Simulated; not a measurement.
# BaC6: further runs on the relaxed cell

An exercise on one series of results from a longer session: the logs are not shown, and one member is left open.

Computed with an electronic-structure code (DFT PBE, scalar-relativistic, plane waves, PAW, unless a step's input says otherwise).

### Starting point

The structure is hexagonal, space group P6_3/mmc (No. 194). Conventional cell: a = 4.331 Å, b = 4.331 Å, c = 10.679 Å, α = 90.00°, β = 90.00°, γ = 120.00°. Ba (site symmetry -6m2) has 12 C at 3.04 Å as nearest neighbours. C (site symmetry 2) is surrounded by 3 C at 1.44 Å.

As a file:

```xyz
14
Lattice="4.3313 0.0000 0.0000 -2.1656 3.7510 0.0000 0.0000 0.0000 10.6792" Properties=species:S:1:pos:R:3 pbc="T T T"
Ba    0.0000    2.5007    2.6698
Ba    2.1656    1.2503    8.0094
C     1.4442    0.0000    0.0000
C     2.8870    0.0000    0.0000
C    -0.7221    1.2507    0.0000
C     2.8870    0.0000    5.3396
C    -1.4435    2.5002    0.0000
C     1.4442    0.0000    5.3396
C     1.4435    2.5002    0.0000
C    -1.4435    2.5002    5.3396
C     0.7221    1.2507    0.0000
C    -0.7221    1.2507    5.3396
C     0.7221    1.2507    5.3396
C     1.4435    2.5002    5.3396
```

It goes back to an entry of the Materials Project.

It is the result of an earlier relaxation at this level (volume 12.39 Å³/atom; gap on the mesh: none (metal)).

Set-up of the first run:

Contents of input.yaml:

```yaml
crystal:
  lattice:
    - [4.331265914, 0.0, 0.0]
    - [-2.165632957, 3.7509863121, 0.0]
    - [0.0, 0.0, 10.679229578]
  atoms:
    - { symbol: Ba, position: [0.3333333333, 0.6666666667, 0.25] }
    - { symbol: Ba, position: [0.6666666667, 0.3333333333, 0.75] }
    - { symbol: C, position: [0.3334438158, 0.0, 0.0] }
    - { symbol: C, position: [0.6665561842, 0.0, 0.0] }
    - { symbol: C, position: [0.0, 0.3334438158, 0.0] }
    - { symbol: C, position: [0.6665561842, 0.0, 0.5] }
    - { symbol: C, position: [0.0, 0.6665561842, 0.0] }
    - { symbol: C, position: [0.3334438158, 0.0, 0.5] }
    - { symbol: C, position: [0.6665561842, 0.6665561842, 0.0] }
    - { symbol: C, position: [0.0, 0.6665561842, 0.5] }
    - { symbol: C, position: [0.3334438158, 0.3334438158, 0.0] }
    - { symbol: C, position: [0.0, 0.3334438158, 0.5] }
    - { symbol: C, position: [0.3334438158, 0.3334438158, 0.5] }
    - { symbol: C, position: [0.6665561842, 0.6665561842, 0.5] }
basis:
  ecutwfc: 420
kpoints:
  mp_grid: { grid: [9, 9, 4] }
hamiltonian:
  xc: pbesol
scf:
  occupations: { method: gaussian, width: 0.1 }
output:
  forces: true
  stress: true
  eigenvalues: true
relax:
  adjacent_minimum: "off"
  f_tol: 0.005
  max_steps: 50
  cell: { stress_tol: 0.05 }
```

Run with:

```bash
$ dft run input.yaml --threads 4 --pin off --max-ram 10240MiB --backend cpu --events-out ev --progress --plain --runs-dir out
```

Steps of the session up to this table: Relaxing with PBEsol; Relaxing with PBE+D3(BJ); The cell under LDA.

One table of the session follows, with a row left open; its other results are not shown here.

It belongs to the step «Relaxed cells side by side». 

| functional | a (Å) | b (Å) | c (Å) | volume (Å³/atom) |
| --- | --- | --- | --- | --- |
| PBE | 4.331 | 4.331 | 10.679 | 12.39 |
| PBEsol | ? | ? | ? | ? |
| PBE+D3(BJ) | 4.319 | 4.319 | 10.542 | 12.16 |
| LDA | 4.288 | 4.288 | 10.333 | 11.75 |

Estimate the missing values for PBEsol.

As computed: a (Å): 4.314; b (Å): 4.314; c (Å): 10.444; volume (Å³/atom): 12.03. In the column «a (Å)» it lies between LDA (4.288) and PBE+D3(BJ) (4.319).

Wall times with 14 atoms in the input, where recorded: PBE cell relaxation, 90 s; PBEsol cell relaxation, 90 s; PBE+D3(BJ) cell relaxation, 91 s; LDA cell relaxation, 95 s. They ran on 4 threads of Intel Xeon at 2.5 GHz (Skylake/Cascade Lake). The times give a sense of scale, and aren't a controlled comparison. The hosts were shared, and the program was a development build.
